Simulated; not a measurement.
**Structures of Cd₃P₂: which is lowest?**

Plane-wave DFT with scalar-relativistic PAW potentials, cutoff 420 eV, Γ-centred meshes chosen by cell and gap, Gaussian smearing with energies taken to zero width. Every cell was relaxed (cell and atoms) in a run of its own, within the symmetry of its start. Functional: PBE.

Relaxed structures (starts from databases or built by putting these elements on another compound's sites):
A. Pn-3m, 10 atoms in the computed cell, a = 6.254 Å; sites (symmetry × multiplicity) Cd -42.m × 6, P .-3m × 4; start: database
B. P-3m1, 5 atoms in the computed cell, a = 4.260 Å, c = 6.991 Å; sites (symmetry × multiplicity) Cd -3m. × 1 + 3m. × 2, P 3m. × 2; start: built
C. R-3c, 10 atoms in the computed cell, a = 6.755 Å, c = 18.024 Å; sites (symmetry × multiplicity) Cd .2 × 18, P 3. × 12; start: built
D. R-3m, 5 atoms in the computed cell, a = 4.134 Å, c = 22.691 Å; sites (symmetry × multiplicity) Cd -3m × 3 + 3m × 6, P 3m × 6; start: built

Task: Rank them by energy. Could pressure change the order?

Result:
| structure | group | E − E(lowest) (meV/atom) | V (Å³/atom) | gap on mesh (eV) |
| --- | --- | --- | --- | --- |
| C | R-3c | 0.0 | 23.74 | 0.12 |
| B | P-3m1 | 15.4 | 21.97 | 0.00 |
| A | Pn-3m | 112 | 24.46 | 0.00 |
| D | R-3m | 140 | 22.38 | 0.00 |

C is lowest, 15 meV/atom under B. B is denser by 1.77 Å³/atom, so pressure favours it: ΔE/ΔV, with ΔE in eV and 1 eV/Å³ = 160.2 GPa, gives about 1.4 GPa for equal enthalpy if both cells were rigid, a rough figure since the two compress differently. Other structures may lie lower than all of these, and vibrations aren't counted.

Cost: 4 timed runs behind this (PBE cell relaxation; inputs of 5 to 10 atoms) needed 79 s to 6.8 min of wall time each, on one thread of Arm Neoverse V1 or Arm Neoverse V2. Launch command: `dft run input.yaml --threads 1 --pin off --max-ram 2560MiB --backend cpu --events-out ev --progress --plain --runs-dir out`. The hosts were shared with other jobs. The program was a development build.
